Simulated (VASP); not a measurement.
# BaO (Fm-3m) in VASP: a series of runs, part 3 of 3

VASP 6.6.1.

## Step 4: Single point, PBEsol+D3(BJ), spin-orbit coupling, no magnetisation

Input file INCAR:

```
PREC = Accurate
ENCUT = 900
EDIFF = 1E-7
ISMEAR = -5
SIGMA = 0.05
LREAL = False
LASPH = True
NELM = 100
ALGO = Fast
ISIF = 2
LWAVE = False
LCHARG = True
LNONCOLLINEAR = True
MAGMOM = 0 0 0 0 0 0
LORBIT = 11
LSORBIT = True
GGA_COMPAT = False
GGA = PS
IVDW = 12
LVHAR = True
NBANDS = 28
```

Input file KPOINTS:

```
Automatic mesh
0
Gamma
  6 6 6
```

Input file POSCAR:

```
BaO
1.0
    0.0000000000      2.7500000000      2.7500000000
    2.7500000000      0.0000000000      2.7500000000
    2.7500000000      2.7500000000      0.0000000000
Ba O
1 1
Direct
    0.0000000000      0.0000000000      0.0000000000
    0.5000000000      0.5000000000      0.5000000000
```

Potentials or basis: VASP PAW PBE potentials, release 64 (Ba_sv, O_h).

On the command line:

```sh
cat potpaw_PBE.64/Ba_sv/POTCAR potpaw_PBE.64/O_h/POTCAR > POTCAR
mpirun -np 1 vasp_ncl > vasp.out
```

OUTCAR:

```text
PREC = Accurate
   ENCUT = 900
   EDIFF = 1E-7
   ISMEAR = -5
   LREAL = False
   LASPH = True
   NELM = 100
   ISIF = 2
   LNONCOLLINEAR = True
   LORBIT = 11
   LSORBIT = True
   GGA = PS
   IVDW = 12
 IVDW          = 12

 ion  position               nearest neighbor table
   1  0.000  0.000  0.000-   2 2.75   2 2.75   2 2.75   2 2.75   2 2.75   2 2.75
   2  0.500  0.500  0.500-   1 2.75   1 2.75   1 2.75   1 2.75   1 2.75   1 2.75

  LATTYP: Found a face centered cubic cell.
 ALAT       =     5.5000000000

  Lattice vectors:

 A1 = (   0.0000000000,   2.7500000000,   2.7500000000)
 A2 = (   2.7500000000,   0.0000000000,   2.7500000000)
 A3 = (   2.7500000000,   2.7500000000,   0.0000000000)

Analysis of symmetry for initial positions (statically):
=====================================================================
 Subroutine PRICEL returns:
 Original cell was already a primitive cell.

 Routine SETGRP: Setting up the symmetry group for a
 face centered cubic supercell.

 Subroutine GETGRP returns: Found 48 space group operations
 (whereof 48 operations were pure point group operations)
 out of a pool of 48 trial point group operations.

The static configuration has the point symmetry O_h .

Analysis of symmetry for dynamics (positions and initial velocities):
=====================================================================
 Subroutine PRICEL returns:
 Original cell was already a primitive cell.

 Routine SETGRP: Setting up the symmetry group for a
 face centered cubic supercell.

 Subroutine GETGRP returns: Found 48 space group operations
 (whereof 48 operations were pure point group operations)
 out of a pool of 48 trial point group operations.

The dynamic configuration has the point symmetry O_h .

Analysis of structural, dynamic, and magnetic symmetry:
=====================================================================
 Subroutine PRICEL returns:
 Original cell was already a primitive cell.

 Routine SETGRP: Setting up the symmetry group for a
 face centered cubic supercell.

 Subroutine GETGRP returns: Found 48 space group operations
 (whereof 48 operations were pure point group operations)
 out of a pool of 48 trial point group operations.

The overall configuration has the point symmetry O_h .

 Subroutine INISYM returns: Found 48 space group operations
 (whereof 48 operations are pure point group operations),
 and found     1 'primitive' translations

----------------------------------------------------------------------------------------

                                     Primitive cell

  volume of cell :      41.5938

  direct lattice vectors                    reciprocal lattice vectors
     0.000000000  2.750000000  2.750000000    -0.181818182  0.181818182  0.181818182
     2.750000000  0.000000000  2.750000000     0.181818182 -0.181818182  0.181818182
     2.750000000  2.750000000  0.000000000     0.181818182  0.181818182 -0.181818182

  length of vectors
     3.889087297  3.889087297  3.889087297     0.314918329  0.314918329  0.314918329
[... 126 lines left out ...]
  free energy    TOTEN  =       -12.59784807 eV

  energy without entropy =      -12.59784807  energy(sigma->0) =      -12.59784807

 E-fermi :   2.1355     XC(G=0):  -9.9579

 val. band max:        2.1026184756   @ k =   0.5000   0.5000   0.0000
 cond. band min:       3.8302594569   @ k =   0.5000   0.5000   0.0000
 fundamental gap:      1.7276409813
 Fermi energy:         2.1354873169

 k-point     1 :       0.0000    0.0000    0.0000
  band No.  band energies     occupation
      1     -23.8078      1.00000
      2     -23.8078      1.00000
      3     -12.9532      1.00000
      4     -12.9532      1.00000
      5      -9.6434      1.00000
      6      -9.6434      1.00000
[... 485 lines left out ...]
     27      14.1567      0.00000
     28      14.2037      0.00000

------------------------ aborting loop because EDIFF is reached ----------------------------------------

 Edisp (eV)   -0.52696

 E8    (eV) :    -0.3940

  FORCE on cell =-STRESS in cart. coord.  units (eV):
  Direction    XX          YY          ZZ          XY          YZ          ZX
  --------------------------------------------------------------------------------------
  -------------------------------------------------------------------------------------
  Total      -0.22752    -0.22752    -0.22752     0.00000    -0.00000     0.00000
  in kB      -8.76389    -8.76389    -8.76389     0.00000    -0.00000     0.00000
  external pressure =       -8.76 kB  Pullay stress =        0.00 kB

 VOLUME and BASIS-vectors are now :
 -----------------------------------------------------------------------------
  energy-cutoff  :      900.00
  volume of cell :       41.59
      direct lattice vectors                 reciprocal lattice vectors
     0.000000000  2.750000000  2.750000000    -0.181818182  0.181818182  0.181818182
     2.750000000  0.000000000  2.750000000     0.181818182 -0.181818182  0.181818182
     2.750000000  2.750000000  0.000000000     0.181818182  0.181818182 -0.181818182

 POSITION                                       TOTAL-FORCE (eV/Angst)
 -----------------------------------------------------------------------------------
      0.00000      0.00000      0.00000        -0.000000      0.000000     -0.000000
      2.75000      2.75000      2.75000         0.000000     -0.000000      0.000000
 -----------------------------------------------------------------------------------
    total drift:                                0.000000      0.000000      0.000000

  FREE ENERGIE OF THE ION-ELECTRON SYSTEM (eV)
  ---------------------------------------------------
  free  energy   TOTEN  =       -13.1248124162 eV

  energy  without entropy=      -13.1248124162  energy(sigma->0) =      -13.12481242

 Spin-Orbit-Coupling matrix elements

 Ion:    1  E_soc:     -0.3935893
 l=   1
     0.0000000    -0.0654103    -0.0654103
    -0.0654103     0.0000000    -0.0654103
    -0.0654103    -0.0654103     0.0000000
 l=   2
     0.0000000    -0.0000125     0.0000000    -0.0000125    -0.0001754
    -0.0000125     0.0000000    -0.0001316    -0.0000125    -0.0000439
     0.0000000    -0.0001316     0.0000000    -0.0001316     0.0000000
    -0.0000125    -0.0000125    -0.0001316     0.0000000    -0.0000439
    -0.0001754    -0.0000439     0.0000000    -0.0000439     0.0000000
 l=   3
     0.0000000     0.0000000     0.0000000     0.0000000     0.0000000     0.0000000     0.0000000
     0.0000000     0.0000000     0.0000000     0.0000000     0.0000000     0.0000000     0.0000000
     0.0000000     0.0000000     0.0000000     0.0000000     0.0000000     0.0000000     0.0000000
     0.0000000     0.0000000     0.0000000     0.0000000     0.0000000     0.0000000     0.0000000
     0.0000000     0.0000000     0.0000000     0.0000000     0.0000000     0.0000000     0.0000000
     0.0000000     0.0000000     0.0000000     0.0000000     0.0000000     0.0000000     0.0000000
     0.0000000     0.0000000     0.0000000     0.0000000     0.0000000     0.0000000     0.0000000

 Ion:    2  E_soc:     -0.0006039
 l=   1
     0.0000000    -0.0001007    -0.0001007
    -0.0001007     0.0000000    -0.0001007
    -0.0001007    -0.0001007     0.0000000
 l=   2
     0.0000000     0.0000000     0.0000000     0.0000000     0.0000000
     0.0000000     0.0000000     0.0000000     0.0000000     0.0000000
     0.0000000     0.0000000     0.0000000     0.0000000     0.0000000
     0.0000000     0.0000000     0.0000000     0.0000000     0.0000000
     0.0000000     0.0000000     0.0000000     0.0000000     0.0000000
 l=   3
     0.0000000     0.0000000     0.0000000     0.0000000     0.0000000     0.0000000     0.0000000
     0.0000000     0.0000000     0.0000000     0.0000000     0.0000000     0.0000000     0.0000000
     0.0000000     0.0000000     0.0000000     0.0000000     0.0000000     0.0000000     0.0000000
     0.0000000     0.0000000     0.0000000     0.0000000     0.0000000     0.0000000     0.0000000
     0.0000000     0.0000000     0.0000000     0.0000000     0.0000000     0.0000000     0.0000000
     0.0000000     0.0000000     0.0000000     0.0000000     0.0000000     0.0000000     0.0000000
     0.0000000     0.0000000     0.0000000     0.0000000     0.0000000     0.0000000     0.0000000

 total charge

# of ion       s       p       d       tot
------------------------------------------
    1        2.015   5.611   0.355   7.980
    2        1.040   2.264   0.000   3.304
--------------------------------------------------
tot          3.055   7.875   0.355  11.284

 magnetization (x)

# of ion       s       p       d       tot
------------------------------------------
    1        0.000   0.000  -0.000   0.000
    2        0.000  -0.000   0.000  -0.000
--------------------------------------------------
tot          0.000  -0.000  -0.000   0.000

 magnetization (y)

# of ion       s       p       d       tot
------------------------------------------
    1        0.000   0.000  -0.000   0.000
    2       -0.000   0.000   0.000  -0.000
--------------------------------------------------
tot          0.000   0.000  -0.000   0.000

 magnetization (z)

# of ion       s       p       d       tot
------------------------------------------
    1        0.000   0.000  -0.000  -0.000
    2       -0.000   0.000   0.000  -0.000
--------------------------------------------------
tot         -0.000   0.000  -0.000  -0.000
```

stdout:

```text
POSCAR found type information on POSCAR BaO
 POSCAR found :  2 types and       2 ions
 scaLAPACK will be used
 -----------------------------------------------------------------------------
|                                                                             |
|                                                                             |
|     You enforced a specific xc type in the INCAR file but a different       |
|     I HOPE YOU KNOW WHAT YOU ARE DOING!                                     |
|                                                                             |
 -----------------------------------------------------------------------------

 LDA part: xc-table for (Slater+PW92), standard interpolation
 POSCAR, INCAR and KPOINTS ok, starting setup
 FFT: planning ... GRIDC
 FFT: planning ... GRID_SOFT
 FFT: planning ... GRID
 WAVECAR not read
 entering main loop
 num prob  num prob RMM:  19    -0.125978470929E+02   -0.83742E-06   -0.83040E-06   984   0.688E-03    0.338E-03
 num prob  num prob  num prob  num prob RMM:  20    -0.125978475371E+02   -0.44418E-06   -0.42647E-06   841   0.491E-03    0.296E-03
 num prob  num prob  num prob  num prob  num prob RMM:  23    -0.125978480661E+02   -0.82045E-07   -0.79232E-07   579   0.175E-03
```

Results:

| Property | Result |
| --- | --- |
| Free energy | -13.1248 eV |
| Pressure | -0.9 GPa |
| Valence electrons inside the program's atomic spheres | Ba 7.98; O 3.30 |
| Dispersion energy per atom | -0.263 eV |

Caveat: the cutoff is under 1.25 times the usual one of these potentials, so pressure, stress and relaxed cells hold a basis-set (Pulay) error; the PAW data sets were made with another functional, which shifts forces and pressure a little.

## Step 5: Relaxation of the atoms, PBE+D4 (atoms moved at random, drawn with an rms of 0.02 Å)

Input file run.py:

```python
from ase.calculators.vasp import Vasp
from ase.io import read

atoms = read('POSCAR')
calc = Vasp(
    directory='calc',
    xc='pbe',
    pp='PBE',
    setups='gw',
    prec='Accurate',
    encut=200,
    ediff=1e-06,
    ismear=-1,
    sigma=0.1,
    lreal=False,
    lasph=True,
    nelm=100,
    algo='Normal',
    isif=2,
    lwave=False,
    lcharg=False,
    ivdw=13,
    ibrion=2,
    nsw=40,
    ediffg=-0.01,
    potim=0.8,
    kpts=[8, 8, 8],
    gamma=True,
)
atoms.calc = calc

print('energy (eV):', atoms.get_potential_energy())
print('free energy (eV):', atoms.get_potential_energy(force_consistent=True))
print('forces (eV/A):')
print(atoms.get_forces())
print('stress (eV/A^3, Voigt):', atoms.get_stress())
print('Fermi level (eV):', calc.get_fermi_level())
print('cell (A, degrees):', atoms.cell.cellpar())
print('volume (A^3):', atoms.get_volume())
print('scaled positions:')
print(atoms.get_scaled_positions())
```

Input file POSCAR:

```
BaO
1.0
    0.0000000000      2.7500000000      2.7500000000
    2.7500000000      0.0000000000      2.7500000000
    2.7500000000      2.7500000000      0.0000000000
Ba O
1 1
Direct
   -0.0047280000      0.0021960000      0.0044640000
    0.4970910000      0.5056410000      0.4986510000
```

Potentials or basis: VASP PAW PBE potentials, release 64 (Ba_sv_GW, O_GW).

On the command line:

```sh
python run.py
```

The run converged, but a check on its numbers failed (symmetry, net force, bounds or a known fault of this set-up), so they aren't taken as properties of the crystal.

Caveat: the cutoff lies under the usual one of these potentials, so the numbers hold a large basis-set error; spin-orbit coupling is left out, which moves the levels of the heavy elements.

## Step 6: Atomic charges, PBE+rVV10, spin-orbit coupling, no magnetisation (volume scaled by 0.96)

Input file INCAR:

```
SYSTEM = BaO
  PREC = Accurate
  ENCUT = 250
  EDIFF = 1E-7
  ISMEAR = -5
  SIGMA = 0.05
  LREAL = Auto
  LASPH = .TRUE.
  NELM = 80
  ALGO = Normal
  ISIF = 2
  LWAVE = .FALSE.
  LCHARG = .TRUE.
  MAGMOM = 0 0 0 0 0 0
  LORBIT = 11
  LSORBIT = .TRUE.
  GGA_COMPAT = .FALSE.
  GGA = PE
  LUSE_VDW = .TRUE.
  IVDW_NL = 2
  BPARAM = 10.0
  CPARAM = 0.0093
  LVHAR = .TRUE.
  ISYM = -1
```

Input file KPOINTS:

```
regular mesh
0
G
  6 6 6
  0 0 0
```

Input file POSCAR:

```
BaO
1.0
    0.0000000000      2.7128332818      2.7128332818
    2.7128332818      0.0000000000      2.7128332818
    2.7128332818      2.7128332818      0.0000000000
Ba O
1 1
Cartesian
    0.0000000000      0.0000000000      0.0000000000
    2.7128332818      2.7128332818      2.7128332818
```

Potentials or basis: VASP PAW PBE potentials, release 64 (Ba_sv, O).

On the command line:

```sh
cat potpaw_PBE.64/Ba_sv/POTCAR potpaw_PBE.64/O/POTCAR > POTCAR
mpirun -np 1 vasp_ncl > vasp.out
```

The run converged, but a check on its numbers failed (symmetry, net force, bounds or a known fault of this set-up), so they aren't taken as properties of the crystal.

Caveat: the cutoff lies under the usual one of these potentials, so the numbers hold a large basis-set error.
